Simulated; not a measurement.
# TaAl3 under changes of volume

One of the cells (15.751 Å³/atom); the others are scaled copies at fixed shape and fractional positions:

```
Ta Al
1.0
    -1.92060    1.92060    4.27010
     1.92060   -1.92060    4.27010
     1.92060    1.92060   -4.27010
Ta Al
1 3
Direct
  0.50000 0.50000 0.00000
  0.25000 0.75000 0.50000
  0.75000 0.25000 0.50000
  0.00000 0.00000 0.00000
```

| Quantity | Value |
| --- | --- |
| Program | unnamed code |
| Functional | PBEsol |
| Potentials or basis | all-electron LAPW, scalar-relativistic |
| Cutoff | 225 eV (chosen from the basis error) |
| Basis error allowed | 0.001 eV/atom |
| k mesh | 10 × 10 × 10 |
| Occupations | fermi-dirac, width 0.05 eV |
| Spin | no spin polarisation |

```tsv
volume (Å³/atom)	energy over the lowest point (meV/atom)	pressure (GPa)
14.806	?	?
15.121	5.29	4.3
15.436	0.00	1.2
15.751	0.44	-1.6
16.066	6.05	-4.1
16.381	16.34	-6.3
16.696	30.85	-8.4
```

What does the run at 14.806 Å³/atom give?

Energy over the lowest point 16.90 meV/atom; pressure 7.7 GPa.

Worked out: A Birch-Murnaghan fit of order 3 (a polynomial in V^(-2/3)) to the other rows has its minimum at 15.57 Å³/atom with B0 = V·E''(V) = 138 GPa and B' = 4.0 at fixed shape and positions, which overstates the stiffness. It gives 16.93 meV/atom at 14.806 Å³/atom, against the run's 16.90, and -dE/dV = 7.6 GPa, against 7.7.

Energies are extrapolated to zero smearing.

Timing: 7 timed runs behind this (PBEsol single point; inputs of 4 atoms) took 29 to 31 s of wall time each (median 30 s), on 2 threads of Arm Neoverse V1. Launch command: `dft run input.yaml --threads 2 --pin off --max-ram 8192MiB --backend cpu --events-out ev --progress --plain --runs-dir out`. The hosts were shared with other jobs. The program was a development build.
